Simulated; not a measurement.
# A plane-wave run on ScCuO2

input.yaml

```yaml
crystal:
  lattice:
    - [1.64047625, 2.84138698, 0.0]
    - [-1.64047625, 2.84138698, 11.52352832]
    - [3.2809525, 0.0, 11.52352832]
  atoms:
    - { symbol: Sc, position: [0.0, 0.0, 0.0] }
    - { symbol: Sc, position: [0.5, 0.5, 0.5] }
    - { symbol: Sc, position: [0.25, 0.75, 0.75] }
    - { symbol: Sc, position: [0.75, 0.25, 0.25] }
    - { symbol: O, position: [0.4553, 0.2114, 0.878] }
    - { symbol: O, position: [0.9553, 0.7114, 0.378] }
    - { symbol: O, position: [0.20525, 0.12805, 0.46135] }
    - { symbol: O, position: [0.70525, 0.62805, 0.96135] }
    - { symbol: O, position: [0.2947, 0.372, 0.0386] }
    - { symbol: O, position: [0.7947, 0.872, 0.5386] }
    - { symbol: O, position: [0.04475, 0.28865, 0.62195] }
    - { symbol: O, position: [0.54475, 0.78865, 0.12195] }
    - { symbol: Cu, position: [0.375, 0.2917, 0.9583] }
    - { symbol: Cu, position: [0.875, 0.7917, 0.4583] }
    - { symbol: Cu, position: [0.12495, 0.20835, 0.54165] }
    - { symbol: Cu, position: [0.62495, 0.70835, 0.04165] }
kpoints:
  mp_grid: { grid: [6, 6, 6], shift: [0, 0, 0] }
magnetization:
  spin_polarized: true
scf:
  occupations: { method: fermi_dirac }
  lower_state_search: "off"
  max_iter: 200
hamiltonian:
  pseudopotentials: { kind: paw }
  xc: pbe
  hubbard:
    projectors: all-electron-ortho-atomic
    sites: [{ species: Cu, l: d, u_eff: 2.01 }]
basis:
  ecutwfc: 420
  fft_grid_basis: typed
output:
  forces: true
  stress: true
  eigenvalues: true
  bader: true
  populations: true
  elf: true
  write_potential: true
  volumetric_format: npy
  dos:
    e_range: [-12, 8]
    de: 0.05
    projected: { site_lists: { Cu: [Cu], O: [O], Sc: [Sc] } }
checkpoint:
  read: saved_state
```

The run starts from an earlier solution of this cell. The state carries no moments; the state need not be the lowest.

Excerpt of what it printed:

```
Magnetization: 0.0000 μB (84.0000 up, 84.0000 down)
Absolute magnetization: 0.0000 μB (∫|ρ↑−ρ↓|)
Spin contamination: 0.0000 ħ² per cell (⟨S²⟩ above its minimum at these occupations)
Per-site moments (μB) at R_I (Å): [(0.0, 0.8894), (0.0, 0.8894), (0.0, 0.8894), (0.0, 0.8894), (0.0, 0.7634), (0.0, 0.7634), (0.0, 0.7634), (0.0, 0.7634), (0.0, 0.7634), (0.0, 0.7634), (0.0, 0.7634), (0.0, 0.7634), (0.0, 0.7634), (0.0, 0.7634), (0.0, 0.7634), (0.0, 0.7634)]
Free energy (F): -39600.3152 eV
Harris-Foulkes:  -39600.3152 eV  (|F-HF|=1.49e-9)
Internal energy: -39600.3152 eV  (E = F + TS)
E sigma→0 (E₀):  -39600.3152 eV
Entropy (-TS):    0.0000 eV (-0.000 meV/atom)
Fermi energy:    9.8134 eV
--- Per-component energies (eV) ---
  E_band       = -2643.4370
  E_kinetic    = 3645.1401
  E_local      = -26922.9355  (includes V_loc(G=0)·N_el)
  E_nonlocal   = 2286.7510
  E_hartree    = 11352.4847
  E_xc         = -1364.3725
  E_vxc        = -1729.7554  (∫ρ·V_xc dr)
  E_hubbard    = 1.0809  (on-site DFT+U / exact-exchange correction)
  E_vhub       = -36.8098  (the Hubbard potential's part of the band-sum identity)
  E_paw        = -11755.7844  (= ΣΔE_a)
  E_vpaw       = -2590.8319  (= ΣTr[D̂ρ^β])
  E_aug_tail   = 0.0209  (compensation charges beyond the density's cutoff)
  E_ewald      = -16842.7003
  E_smearing   =  0.0000  (= −TS)
--- Forces (eV/Å), atoms counted from 1 ---
  atom   1  Sc    -0.0004     0.0007     0.0000
  atom   2  Sc    -0.0004     0.0007     0.0000
  atom   3  Sc    -0.0008     0.0000     0.0000
  atom   4  Sc    -0.0008     0.0000     0.0000
  atom   5  O      0.0007     0.0000    -0.3115
  atom   6  O      0.0007     0.0000    -0.3115
  atom   7  O      0.0004     0.0005    -0.3115
  atom   8  O      0.0004     0.0005    -0.3115
  atom   9  O      0.0004    -0.0006     0.3115
  atom  10  O      0.0004    -0.0006     0.3115
  atom  11  O     -0.0004    -0.0009     0.3115
  atom  12  O     -0.0004    -0.0009     0.3115
  atom  13  Cu     0.0000     0.0000     0.0000
  atom  14  Cu     0.0000     0.0000     0.0000
  atom  15  Cu     0.0001     0.0004     0.0000
  atom  16  Cu     0.0001     0.0004     0.0000
--- Stress (GPa, compression-positive) ---
       -3.9845       0.0005       0.0017
        0.0005      -3.9837       0.0029
        0.0017       0.0029      -2.6230
  P = ⅓ Tr σ = -3.5304 GPa (-35.304 kbar)
--- Bader charges: 16 sites ---
  site symbol  charge [e]  shift [e]    m [muB]
     0     Sc      2.0419     0.0003     0.0000
     1     Sc      2.0419     0.0003     0.0000
     2     Sc      2.0419     0.0003     0.0000
     3     Sc      2.0419     0.0003     0.0000
     4      O     -1.2901     0.0027     0.0000
     5      O     -1.2901     0.0028     0.0000
     6      O     -1.2901     0.0028     0.0000
     7      O     -1.2901     0.0027     0.0000
     8      O     -1.2901     0.0027     0.0000
     9      O     -1.2901     0.0028     0.0000
    10      O     -1.2901     0.0028     0.0000
    11      O     -1.2901     0.0027     0.0000
    12     Cu      0.5383     0.0052     0.0000
    13     Cu      0.5383     0.0053     0.0000
    14     Cu      0.5384     0.0053     0.0000
    15     Cu      0.5384     0.0052     0.0000
```

Origin: a database entry at a rescaled volume. Caveats: the input typed no starting moments.

Run time: the run behind this (16 atoms in its input) took 3.3 min on 2 threads (processor not recorded). The program was a development build.
